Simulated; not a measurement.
**HfOs: strain energy, fitted**

HfOs, Pm-3m, a = 3.224 Å. The structure is a COD entry; whether it is the stable form wasn't checked. The program: PBEsol, PAW, 420 eV, Γ-centred 16×16×16 mesh on 2 atoms, Gaussian smearing 0.10 eV; no spin polarisation. Series: strain along c alone, the other axes held, atoms fixed by symmetry; x is the strain in per cent. y is the free energy over the unstrained cell, V0 = 16.758 Å³/atom.

```
x (%) y (meV/atom)
 -4.5             ?
 -3.0         21.87
 -1.5          5.39
  0.0          0.00
  1.5          4.91
  3.0         19.24
  4.5         42.10
```

Fit y = c2 x² + c3 x³ to the other rows, turn c2 into a modulus, and predict the missing energy.

Least squares on the rows shown. y = 2.2883 x² − 0.046893 x³. In eV per unit strain² c2 is 22.88; this is C33 with relaxed ions (E = ½ C33 V0 ε²): 2 × 22.88 × 160.2 / (16.758) = 438 GPa. The unstrained cell keeps some stress along the strain, worth a slope of -0.07 meV/atom per %, which the form leaves out. At x = -4.5 the fit asked for gives 50.61 meV/atom. The run gave 50.46 meV/atom, so the fit is 0.15 meV/atom too high, a small miss on the scale of the series.

Spin–orbit coupling is left out, which can shift energies with elements as heavy as these.

Run times: 7 of the runs behind this (PBEsol single point; inputs of 2 atoms) needed 8.9 to 31 s of wall time each (median 18 s), on one thread of Arm Neoverse V1. Launch command: `dft run input.yaml --threads 1 --pin off --max-ram 2560MiB --backend cpu --events-out ev --progress --plain --runs-dir out`. The hosts were shared, and the program was a development build.
